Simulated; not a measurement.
**TlSbTe2 under compression and expansion**

```xyz
4
Lattice="2.2125 1.2774 7.7677 -2.2125 1.2774 7.7677 0.0000 -2.5548 7.7677" Properties=species:S:1:pos:R:3 pbc="T T T"
Tl    0.0000    0.0000    0.0000
Sb    0.0000    0.0000   11.6515
Te    0.0000    0.0000    5.6626
Te    0.0000    0.0000   17.6404
```

The conventional cell has a = 4.425 Å, b = 4.425 Å, c = 23.303 Å, α = 90.00°, β = 90.00°, γ = 120.00°. Tl (atom 1) has 6 Te at 3.31 Å as nearest neighbours. Sb (atom 2) has 6 Te at 3.11 Å as nearest neighbours. Te (atom 3) has 3 Sb at 3.11 Å and 3 Tl at 3.31 Å as nearest neighbours.

The cell is COD entry 2310909, as deposited and not checked against the literature; nothing was relaxed.

No spin–orbit coupling, which matters for the heavy atoms here.

Methods: DFT, PBEsol, all-electron LAPW, scalar-relativistic; DFT, PBEsol, PAW with the program's default frozen-core files, scalar-relativistic.

For LAPW: a Γ-centred 9×9×9 k mesh, Fermi–Dirac smearing of 0.05 eV, basis error target 1 meV/atom, no spin polarisation. PAW takes a cutoff of 420 eV at this cell (files made with PBE, cores remade for this functional). The runs share mesh, smearing and spin set-up. Plane-wave (PAW) pressures include the program's estimate of the Pulay term.

The cell above is scaled evenly, with fractional coordinates and shape held.

Q: Estimate the equilibrium volume and bulk modulus that full-potential LAPW gives for this fixed shape.

A: V0 = 32.09 Å³/atom, B0 = 45 GPa, B0′ = 4.6, from a third-order Birch–Murnaghan fit to these pressures:
```
V/V(cell)  V (Å³/atom)  P, LAPW (GPa)  P, PAW (GPa)
   0.9400       30.954           1.75          1.74
   0.9600       31.613           0.69          0.68
   0.9800       32.271          -0.25         -0.27
   0.9900       32.600          -0.68         -0.70
   1.0000       32.930          -1.09         -1.11
   1.0100       33.259          -1.48         -1.49
   1.0200       33.588          -1.84         -1.86
   1.0400       34.247          -2.51         -2.52
   1.0600       34.905          -3.11         -3.12
```

PAW's V0 lies -0.03 % from the all-electron value and its B0 0.1 %. With shape and internal coordinates held, B0 is an upper bound to the relaxed modulus.

Time and hardware: 18 timed runs behind this (inputs of 4 atoms) took 17 s to 2.5 min of wall time each (median 81 s), on one thread of AMD EPYC 7R43 (Zen 3) or Arm Neoverse V1. Launch command: `dft run input.yaml --threads 1 --pin off --max-ram 4096MiB --backend cpu --events-out ev --progress --plain --runs-dir out`. The hosts were shared with other jobs. The program was a development build.
